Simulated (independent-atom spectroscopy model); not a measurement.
Calculated with the Sherman equation for a thick sample under monochromatic light: primary fluorescence only, ideal detector. Only a fixed set of main lines is modelled (Kα, Kβ; from Sc Lℓ, Lη, Lα, Lβ1-4,6,15, Lγ1-3; from Gd Mα and Mβ, which are rough), and Siegbahn partners within 80 eV are merged at their weighted mean. Lines under 1 keV or 0.3 % are left out. Conditions: 8.048 keV photons, incidence 30°, take-off 60° from the surface.

**Question.** Which composition gives this spectrum?

```
energy (keV)  relative intensity
       1.379                 4.6
       1.419                 2.3
       2.010                 2.5
       2.634                0.34
       2.984                11.8
       3.151                 5.7
       3.223                 1.8
       3.348                 1.4
       3.520                0.58
       3.747                0.35
       4.950               100.0
       5.427                15.3
```

A. VAgP₂Se₆
B. V₂Ag₃P₄Se₁₂
C. V₂Ag₃PSe₆
D. V₂Ag₂PSe₁₂

**Answer.** A. Assignments: 1.379 Se Lα1,2, 1.419 Se Lβ1, 2.010 P Kα1,2, 2.634 Ag Lℓ, 2.984 Ag Lα1,2, 3.151 Ag Lβ1, 3.223 Ag Lβ3,4, 3.348 Ag Lβ2,15, 3.520 Ag Lγ1, 3.747 Ag Lγ2,3, 4.950 V Kα1,2, 5.427 V Kβ1,3. In a thick sample the intensity ratios also depend on absorption in the matrix, so the composition follows only by matching a full calculation.
